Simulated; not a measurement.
ScS:

```
CELL_PARAMETERS angstrom
0.00000 2.58300 2.58300
2.58300 0.00000 2.58300
2.58300 2.58300 0.00000
ATOMIC_POSITIONS crystal
Sc 0.50000 0.50000 0.50000
S 0.00000 0.00000 0.00000
```

```yaml
Program: an electronic-structure code
Task: relaxation of cell and atoms
Functional: PBE
Potentials_or_basis: all-electron LAPW, scalar-relativistic
Basis_error_allowed: 0.001 eV/atom
k_mesh: 9 × 9 × 9
Occupations: fermi-dirac, width 0.05 eV
Spin: no spin polarisation
```

At the start: volume 17.23 Å³/atom.

**Question.** Where does the relaxation end?

**Answer.** Over 4 steps the energy falls by 4.9 meV/atom and the volume is 17.75 Å³/atom (+3.0 %); space group Fm-3m (No. 225, to 0.05 Å).

The path:
```
step  energy change (eV)  largest force (eV/Å)  volume (Å³)
   1              0.0000                0.0000        34.47
   2             -0.0098                0.0000        35.57
   3             -0.0098                0.0000        35.50
   4             -0.0098                0.0000        35.50
```

Final structure:
```
Sc S
1.0
     0.00000    2.60860    2.60860
     2.60860    0.00000    2.60860
     2.60860    2.60860    0.00000
Sc S
1 1
Direct
  0.50000 0.50000 0.50000
  0.00000 0.00000 0.00000
```

The PBE cell relaxation behind this (2 atoms in its input) took 11 s of wall time on one thread of Arm Neoverse V2, with a peak memory of 0.28 GiB. Command: `dft run input.yaml --threads 1 --pin off --max-ram 3072MiB --backend cpu --events-out ev --progress --plain --runs-dir out`. The host was shared, so the time is rough. The program was a development build.
